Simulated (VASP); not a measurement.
Runs of VASP 6.6.1 on SrSi3Au. It takes space group I4mm (No. 107, tetragonal). Conventional cell: a = 4.428 Å, b = 4.428 Å, c = 9.910 Å, α = 90.00°, β = 90.00°, γ = 90.00°. Au (site symmetry 4mm) is surrounded by 5 Si at 2.52 to 2.53 Å. Sr (site symmetry 4mm) is surrounded by 13 Si at 3.27 to 3.76 Å and 5 Au at 3.40 to 3.63 Å. Around Si (site symmetry 2mm) lie 2 Au at 2.53 Å and 2 Si at 2.53 Å. Si (site symmetry 4mm) has 1 Au at 2.52 Å and 4 Si at 2.53 Å as nearest neighbours. The cell is a database's computed one.

| task | level | cell | cutoff (eV) | smearing | gap on the mesh (eV) | pressure (GPa) | relaxed volume (Å³/atom) | largest force (eV/Å) |
| --- | --- | --- | --- | --- | --- | --- | --- | --- |
| relaxation of cell and atoms | PBE+TS | relaxed | 600 | fermi-dirac 0.05 eV | none | 0.0 | 18.69 | 0.01 |
| relaxation of cell and atoms | PBEsol+D3(BJ) | relaxed | 600 | fermi-dirac 0.05 eV | none | 0.0 | 18.32 | - |
| relaxation of cell and atoms | PBE+D3 | relaxed | 600 | fermi-dirac 0.05 eV | none | 0.0 | 19.17 | 0.01 |
| relaxation of cell and atoms | PBE+D4 | relaxed | 600 | fermi-dirac 0.05 eV | none | 0.0 | (a) | 0.01 |
| relaxation of cell and atoms | PBE+rVV10 | relaxed | 600 | fermi-dirac 0.05 eV | none | 0.0 | 19.50 | 0.02 |
| single point | PBE | as given | 520 | gaussian 0.014 eV | none | 1.3 | - | 0.10 |
| relaxation of cell and atoms | PBE+D3(BJ) | relaxed | 600 | fermi-dirac 0.05 eV | none | 0.0 | (c) | 0.01 |
| relaxation of cell and atoms | PBEsol+D3 | relaxed | 600 | fermi-dirac 0.05 eV | none | 0.1 | (b) | 0.01 |

Alike in all rows: potentials or basis VASP PAW PBE potentials, release 64 (Au, Sr_sv, Si); no spin polarisation; k mesh 9 × 9 × 9.

Question: Estimate the missing entries.

Answer: (a) 19.06; (b) 18.58; (c) 18.94.

Caveats: pairwise dispersion overbinds metals, which lowers pressure and volume (some runs); the PAW data sets were made with another functional, which shifts forces and pressure a little (some runs); atom-pairwise D2, TS and ULG terms overbind metals (some runs).

A k mesh can miss the band edges, and the runs leave out spin-orbit coupling on Au, Sr.

A gap of «none» marks a metal or a gap under the smearing width.

Time and hardware: 8 timed runs behind this (inputs of 5 atoms) needed 2.3 to 16 min of wall time each (median 9.7 min), on one MPI rank of AMD EPYC 9R45 (Zen 5). Among them: PBE single point, 2.3 min; PBE+D3(BJ) cell relaxation, 7.4 min; PBE+D3 cell relaxation, 7.9 min; PBE+D4 cell relaxation, 8.9 min; PBEsol+D3 cell relaxation, 12 min; PBEsol+D3(BJ) cell relaxation, 16 min. Launch command: `mpirun -np 1 vasp_std > vasp.out`. Each time covers all that its run computed. The hosts were shared, so the times are rough.
